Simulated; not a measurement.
Write the native input for the program that does the following.

- Task: elastic constants
- Functional: PBEsol
- Potentials or basis: built-in PAW
- Cutoff: 420 eV (not typed: the program's choice for these potentials)
- k mesh: 8 × 8 × 6
- Occupations: fermi-dirac, width 0.05 eV
- Spin: no spin polarisation
- Atoms under strain: relaxed

Crystal: CuO.

```
Cu O
1.0
     1.99097   -2.15355    0.00000
     1.99097    2.15355    0.00000
     0.00000    0.00000    5.15593
Cu O
2 2
Direct
  0.50000 0.00000 0.00000
  0.00000 0.50000 0.50000
  0.50000 0.50000 0.25000
  0.50000 0.50000 0.75000
```

Measurements of this composition are mostly on another form, of space group No. 15.

The input as run:

input.yaml

```yaml
crystal:
  lattice:
    - [1.990968, -2.15355, 0.0]
    - [1.990968, 2.15355, 0.0]
    - [0.0, 0.0, 5.155928]
  atoms:
    - { symbol: Cu, position: [0.5, 0.0, 0.0] }
    - { symbol: Cu, position: [0.0, 0.5, 0.5] }
    - { symbol: O, position: [0.5, 0.5, 0.25] }
    - { symbol: O, position: [0.5, 0.5, 0.75] }
hamiltonian:
  xc: pbesol
  pseudopotentials: { kind: paw }
kpoints:
  mp_grid: { grid: [8, 8, 6] }
scf:
  occupations: { method: fermi_dirac, width: 0.05 }
output:
  forces: true
  stress: true
elastic:
  mode: relaxed_ion
  stencil: two_point
```

Potentials or basis: built-in PAW.

Launch:

```console
$ dft run input.yaml --threads 2 --pin off --max-ram 5632MiB --backend cpu --events-out ev --progress --plain --runs-dir out
```

It gave:

```yaml
Pressure: -6.1 GPa
Band_gap_on_the_k_mesh: none (metal or under the smearing width)
Voigt_bulk_modulus: 145 GPa
```

Caveat: the cell is more than 3 GPa from zero pressure, which shifts response properties; elastic constants of metals need much finer meshes, so these are rough; the pressure holds a Pulay correction of +0.7 GPa for the finite cutoff; the run has no spin polarisation; semilocal functionals often make such compounds metallic where correlation or magnetic order opens a gap, which also shifts bond lengths; the PAW data sets come from PBE, with cores solved anew for the run's functional, which leaves a small shift of forces and pressure.

Run time: 110 s on 2 threads of Arm Neoverse V2, with other jobs on the host, peak memory 0.46 GiB.
